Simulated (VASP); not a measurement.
# MgO2 (Pa-3) in VASP: notebook

One crystal, MgO2, is run at these levels: RPBE+D4, revPBE+D3, revPBE+D3(BJ); tasks: relaxation of cell and atoms.

Everything below comes from runs of VASP 6.6.1. Logs are shortened: lines on timing, memory, paths and dates and some standing lists are left out, and cuts for length are marked.

### 1 Starting point

Symmetry: Pa-3, No. 205, cubic system. Conventional cell: a = 4.829 Å, b = 4.829 Å, c = 4.829 Å, α = 90.00°, β = 90.00°, γ = 90.00°. Mg (site symmetry -3) is surrounded by 6 O at 2.07 Å. O (site symmetry 3) is surrounded by 1 O at 1.50 Å.

The cell is a database's computed one.

### 2 Relaxation of cell and atoms, RPBE+D4

INCAR reads:

```
ALGO = Fast
EDIFF = 1E-6
EDIFFG = -0.01
ENCUT = 600
GGA = RP
IBRION = 2
ISIF = 3
ISMEAR = -1
IVDW = 13
LASPH = T
LCHARG = F
LREAL = F
LWAVE = F
NELM = 60
NSW = 60
PREC = Accurate
SIGMA = 0.05
```

KPOINTS reads:

```
k-points
0
Gamma
  6 6 6
```

POSCAR reads:

```
MgO2
1.0
    4.8286124700      0.0000000000      0.0000000000
    0.0000000000      4.8286124700      0.0000000000
    0.0000000000      0.0000000000      4.8286124700
Mg O
4 8
Direct
    0.0000000000      0.0000000000      0.0000000000
    0.5000000000      0.0000000000      0.5000000000
    0.5000000000      0.5000000000      0.0000000000
    0.0000000000      0.5000000000      0.5000000000
    0.5894244400      0.9105755600      0.0894244400
    0.9105755600      0.0894244400      0.5894244400
    0.0894244400      0.5894244400      0.9105755600
    0.4105755600      0.4105755600      0.4105755600
    0.5894244400      0.5894244400      0.5894244400
    0.9105755600      0.4105755600      0.0894244400
    0.0894244400      0.9105755600      0.4105755600
    0.4105755600      0.0894244400      0.9105755600
```

Potentials or basis: VASP PAW PBE potentials, release 64 (Mg, O).

The run is started by

```console
> cat potpaw_PBE.64/Mg/POTCAR potpaw_PBE.64/O/POTCAR > POTCAR
> mpirun -np 1 vasp_std > vasp.out
```

OUTCAR:

```text
EDIFF = 1E-6
   EDIFFG = -0.01
   ENCUT = 600
   GGA = RP
   IBRION = 2
   ISIF = 3
   ISMEAR = -1
   IVDW = 13
   LASPH = T
   LREAL = F
   NELM = 60
   NSW = 60
   PREC = Accurate

 ion  position               nearest neighbor table
   1  0.000  0.000  0.000-   5 2.07   6 2.07   7 2.07  10 2.07  11 2.07  12 2.07   2 3.41   3 3.41
                             4 3.41   2 3.41   4 3.41   3 3.41   4 3.41   4 3.41   2 3.41   3 3.41
   2  0.500  0.000  0.500-   5 2.07   6 2.07   8 2.07   9 2.07  11 2.07  12 2.07   1 3.41   3 3.41
                             4 3.41   1 3.41   3 3.41   3 3.41   4 3.41   3 3.41   1 3.41   4 3.41
   3  0.500  0.500  0.000-   5 2.07   7 2.07   8 2.07   9 2.07  10 2.07  12 2.07   1 3.41   2 3.41
                             4 3.41   2 3.41   4 3.41   1 3.41   2 3.41   2 3.41   1 3.41   4 3.41
   4  0.000  0.500  0.500-   6 2.07   7 2.07   8 2.07   9 2.07  10 2.07  11 2.07   1 3.41   2 3.41
                             3 3.41   1 3.41   3 3.41   1 3.41   2 3.41   1 3.41   2 3.41   3 3.41
   5  0.589  0.911  0.089-  12 1.50   2 2.07   3 2.07   1 2.07
   6  0.911  0.089  0.589-  11 1.50   2 2.07   4 2.07   1 2.07
   7  0.089  0.589  0.911-  10 1.50   3 2.07   4 2.07   1 2.07
   8  0.411  0.411  0.411-   9 1.50   3 2.07   4 2.07   2 2.07
   9  0.589  0.589  0.589-   8 1.50   3 2.07   4 2.07   2 2.07
  10  0.911  0.411  0.089-   7 1.50   3 2.07   4 2.07   1 2.07
  11  0.089  0.911  0.411-   6 1.50   2 2.07   4 2.07   1 2.07
  12  0.411  0.089  0.911-   5 1.50   2 2.07   3 2.07   1 2.07

  LATTYP: Found a simple cubic cell.
 ALAT       =     4.8286124700

  Lattice vectors:

 A1 = (   4.8286124700,   0.0000000000,   0.0000000000)
 A2 = (   0.0000000000,   4.8286124700,   0.0000000000)
 A3 = (   0.0000000000,   0.0000000000,   4.8286124700)

Analysis of symmetry for initial positions (statically):
=====================================================================
 Subroutine PRICEL returns:
 Original cell was already a primitive cell.

 Routine SETGRP: Setting up the symmetry group for a
 simple cubic supercell.

 Subroutine GETGRP returns: Found 24 space group operations
 (whereof  6 operations were pure point group operations)
 out of a pool of 48 trial point group operations.

The static configuration has the point symmetry S_6 .
 The point group associated with its full space group is T_h .

Analysis of symmetry for dynamics (positions and initial velocities):
=====================================================================
 Subroutine PRICEL returns:
 Original cell was already a primitive cell.

 Routine SETGRP: Setting up the symmetry group for a
 simple cubic supercell.

 Subroutine GETGRP returns: Found 24 space group operations
 (whereof  6 operations were pure point group operations)
 out of a pool of 48 trial point group operations.

The dynamic configuration has the point symmetry S_6 .
 The point group associated with its full space group is T_h .

 Subroutine INISYM returns: Found 24 space group operations
 (whereof  6 operations are pure point group operations),
 and found     1 'primitive' translations

----------------------------------------------------------------------------------------

                                     Primitive cell

  volume of cell :     112.5815

  direct lattice vectors                    reciprocal lattice vectors
     4.828612470  0.000000000  0.000000000     0.207098831  0.000000000  0.000000000
     0.000000000  4.828612470  0.000000000     0.000000000  0.207098831  0.000000000
     0.000000000  0.000000000  4.828612470     0.000000000  0.000000000  0.207098831

  length of vectors
     4.828612470  4.828612470  4.828612470     0.207098831  0.207098831  0.207098831

  position of ions in fractional coordinates (direct lattice)
     0.000000000  0.000000000  0.000000000
     0.500000000  0.000000000  0.500000000
     0.500000000  0.500000000  0.000000000
     0.000000000  0.500000000  0.500000000
     0.589424440  0.910575560  0.089424440
     0.910575560  0.089424440  0.589424440
     0.089424440  0.589424440  0.910575560
     0.410575560  0.410575560  0.410575560
     0.589424440  0.589424440  0.589424440
     0.910575560  0.410575560  0.089424440
     0.089424440  0.910575560  0.410575560
     0.410575560  0.089424440  0.910575560

  ion indices of the primitive-cell ions
   primitive index   ion index
                 1           1
                 2           2
                 3           3
                 4           4
                 5           5
                 6           6
                 7           7
                 8           8
                 9           9
                10          10
                11          11
                12          12

----------------------------------------------------------------------------------------

 KPOINTS: k-points

Automatic generation of k-mesh.
 Grid dimensions read from file:
 generate k-points for:    6    6    6

 Generating k-lattice:

  Cartesian coordinates                     Fractional coordinates (reciprocal lattice)
     0.034516472  0.000000000  0.000000000     0.166666667  0.000000000  0.000000000
     0.000000000  0.034516472  0.000000000     0.000000000  0.166666667  0.000000000
     0.000000000  0.000000000  0.034516472     0.000000000  0.000000000  0.166666667

  Length of vectors
     0.034516472  0.034516472  0.034516472

  Shift w.r.t. Gamma in fractional coordinates (k-lattice)
     0.000000000  0.000000000  0.000000000

 Subroutine IBZKPT returns following result:
 ===========================================

 Found     24 irreducible k-points:

 Following reciprocal coordinates:
            Coordinates               Weight
  0.000000  0.000000  0.000000      1.000000
  0.166667  0.000000  0.000000      6.000000
  0.333333  0.000000  0.000000      6.000000
  0.500000  0.000000  0.000000      3.000000
  0.166667  0.166667  0.000000     12.000000
  0.333333  0.166667  0.000000     12.000000
[... 16 lines left out ...]
  0.500000  0.500000  0.333333      6.000000
  0.500000  0.500000  0.500000      1.000000
   k-points           NKPTS =     24   k-points in BZ     NKDIM =     24   number of bands    NBANDS=     35
   number of dos      NEDOS =    301   number of ions     NIONS =     12
   total plane-waves  NPLWV =  64000
   dimension x,y,z NGX =    40 NGY =   40 NGZ =   40
   dimension x,y,z NGXF=    80 NGYF=   80 NGZF=   80
   ions per type =               4   8
   NGX,Y,Z   is equivalent  to a cutoff of  13.77, 13.77, 13.77 a.u.
   NGXF,Y,Z  is equivalent  to a cutoff of  27.54, 27.54, 27.54 a.u.
 SYSTEM =  unknown system
   PREC   = accura    normal or accurate (medium, high low for compatibility)
   ISTART =      0    job   : 0-new  1-cont  2-samecut
   ICHARG =      2    charge: 1-file 2-atom 10-const
   ISPIN  =      1    spin polarized calculation?
   LNONCOLLINEAR =      F non collinear calculations
   LSORBIT =      F    spin-orbit coupling
   LASPH  =      T    aspherical Exc in radial PAW
   ENCUT  =  600.0 eV  44.10 Ry    6.64 a.u.   9.64  9.64  9.64*2*pi/ulx,y,z
   NELM   =     60;   NELMIN=  2; NELMDL= -5     # of ELM steps
   EDIFF  = 0.1E-05   stopping-criterion for ELM
   LREAL  =      F    real-space projection
   EDIFFG = -.1E-01   stopping-criterion for IOM
   NSW    =     60    number of steps for IOM
   IBRION =      2    ionic relax: 0-MD 1-quasi-New 2-CG
   NFREE  =      1    steps in history (QN), initial steepest desc. (CG)
   ISIF   =      3    stress and relaxation
   ISYM   =      2    0-nonsym 1-usesym 2-fastsym
   POTIM  = 0.5000    time-step for ionic-motion
   TEBEG  =    0.0;   TEEND  =   0.0 temperature during run
   PSTRESS=    0.0 pullay stress
   NELECT =      56.0000    total number of electrons
   NUPDOWN=      -1.0000    fix difference up-down
   EMIN   =  10.00;   EMAX   =-10.00  energy-range for DOS
   EFERMI =   0.00;   METHOD = LEGACY
   ISMEAR =    -1;   SIGMA  =   0.05  broadening in eV -4-tet -1-fermi 0-gaus
   EFERMI_NEDOS =   21; number of points for ismear=-14 and -15
   IALGO  =     68    algorithm
   IMIX   =      4    mixing-type and parameters
     AMIX     =   0.40;   BMIX     =  1.00
     AMIX_MAG =   1.60;   BMIX_MAG =  1.00
  volume/ion in A,a.u.               =       9.38        63.31
  Fermi-wavevector in a.u.,A,eV,Ry     =   1.297125  2.451211 22.892254  1.682533
  Thomas-Fermi vector in A             =   2.428537
   LORBIT       =      0    0 simple, 1 ext, 2 COOP (PROOUT), +10 PAW based schemes
   GGA     = RP    functional components
   LHFCALC =     F    Hartree Fock is set to
   AEXX    =    0.0000 exact exchange contribution
   IVDW    =    13    specifies the selected vdW correction
   LEPSILON=     F    determine dielectric tensor
   LRPA    =     F    only Hartree local field effects (RPA)
 conjugate gradient relaxation of ions
 non-spin polarized calculation
 RMM-DIIS sequential band-by-band and
  energy-cutoff  :      600.00
  volume of cell :      112.58
 maximum number of plane-waves:      3840
 NGX is ok and might be reduce to    40
   NGX = 19   NGY = 19   NGZ = 19

--------------------------------------- Ionic step        1  -------------------------------------------

 number of electron      55.9999988 magnetization

 Free energy of the ion-electron system (eV)
  ---------------------------------------------------
  ext. energy  EPLUGINS =         0.00000000
  ---------------------------------------------------
  free energy    TOTEN  =       -62.15578966 eV

  energy without entropy =      -62.15578966  energy(sigma->0) =      -62.15578966

------------------------ aborting loop because EDIFF is reached ----------------------------------------

  DFT-D4 for vdW energy calculation

  Edisp (eV):   -3.85402

  FORCE on cell =-STRESS in cart. coord.  units (eV):
  Direction    XX          YY          ZZ          XY          YZ          ZX
  --------------------------------------------------------------------------------------
  -------------------------------------------------------------------------------------
  Total       2.65572     2.65572     2.65572     0.00000     0.00000    -0.00000
  in kB      37.79422    37.79422    37.79422     0.00000     0.00000    -0.00000
  external pressure =       37.79 kB  Pullay stress =        0.00 kB
[... 181 lines left out ...]
  energy  without entropy=      -66.0445212591  energy(sigma->0) =      -66.04452126

--------------------------------------- Ionic step        5  -------------------------------------------

 number of electron      55.9999976 magnetization

 Free energy of the ion-electron system (eV)
  ---------------------------------------------------
  ext. energy  EPLUGINS =         0.00000000
  ---------------------------------------------------
  free energy    TOTEN  =       -62.29309186 eV

  energy without entropy =      -62.29309186  energy(sigma->0) =      -62.29309186

 E-fermi :   3.9709     XC(G=0): -10.3699

 val. band max:        2.8874485908   @ k =   0.0000   0.0000   0.0000
 cond. band min:       6.7625607359   @ k =   0.3333   0.1667   0.1667
 fundamental gap:      3.8751121450
 Fermi energy:         3.9709154106

 k-point     1 :       0.0000    0.0000    0.0000
  band No.  band energies     occupation
      1     -18.0386      2.00000
      2     -17.2704      2.00000
      3     -17.2704      2.00000
      4     -17.2704      2.00000
      5     -11.9495      2.00000
      6     -11.9495      2.00000
[... 944 lines left out ...]
  FREE ENERGIE OF THE ION-ELECTRON SYSTEM (eV)
  ---------------------------------------------------
  free  energy   TOTEN  =       -66.0447438958 eV

  energy  without entropy=      -66.0447438957  energy(sigma->0) =      -66.04474390

 reached required accuracy - stopping structural energy minimisation
```

Run time: 5.8 min. Hardware: 1 thread of Intel Xeon Platinum 8375C at 2.90GHz (Ice Lake), shared host; peak memory 0.29 GiB.

What came out:

- Free energy: -66.0447 eV
- Relaxed volume: 9.62 Å³/atom
- Relaxed cell: a = 4.869 Å, b = 4.869 Å, c = 4.869 Å, α = 90.00°, β = 90.00°, γ = 90.00°
- Space group after relaxing (to 0.05 Å): Pa-3 (No. 205)
- Energy gained by relaxing: 2.9 meV/atom
- Ionic steps: 5
- Pressure after relaxing: 0.0 GPa
- Largest force after relaxing: 0.006 eV/Å
- Band gap on the k mesh: 3.88 eV, indirect (least direct gap 3.99 eV)
- Dispersion energy per atom: -0.313 eV

Forces on the atoms (eV/Å):
```
Mg   0.000  0.000  0.000
Mg   0.000  0.000  0.000
Mg   0.000  0.000  0.000
Mg   0.000  0.000  0.000
O   -0.004  0.004 -0.004
O    0.004 -0.004 -0.004
O   -0.004 -0.004  0.004
O    0.004  0.004  0.004
O   -0.004 -0.004 -0.004
O    0.004  0.004 -0.004
O   -0.004  0.004  0.004
O    0.004 -0.004  0.004
```

The path:
| step | energy change (eV) | largest force (eV/Å) | pressure (GPa) | volume (Å³) |
| --- | --- | --- | --- | --- |
| 1 | 0.0000 | 0.2667 | 3.78 | 112.58 |
| 2 | -0.0097 | 0.4773 | -1.63 | 116.23 |
| 3 | -0.0299 | 0.1619 | 0.74 | 114.54 |
| 4 | -0.0347 | 0.0307 | -0.23 | 115.60 |
| 5 | -0.0349 | 0.0064 | 0.00 | 115.41 |

Final structure:
```xyz
12
Lattice="4.8687 0.0000 0.0000 0.0000 4.8687 0.0000 0.0000 0.0000 4.8687" Properties=species:S:1:pos:R:3 pbc="T T T"
Mg    0.0000    4.8687    0.0000
Mg    2.4343    0.0000    2.4343
Mg    2.4343    2.4343    0.0000
Mg    0.0000    2.4343    2.4343
O     2.8711    4.4319    0.4368
O     4.4319    0.4368    2.8711
O     0.4368    2.8711    4.4319
O     1.9976    1.9976    1.9976
O     2.8711    2.8711    2.8711
O     4.4319    1.9976    0.4368
O     0.4368    4.4319    1.9976
O     1.9976    0.4368    4.4319
```

Caveat: the PAW data sets were made with another functional, which shifts forces and pressure a little. A k mesh can miss the band edges.

[end of part 1 of 2]
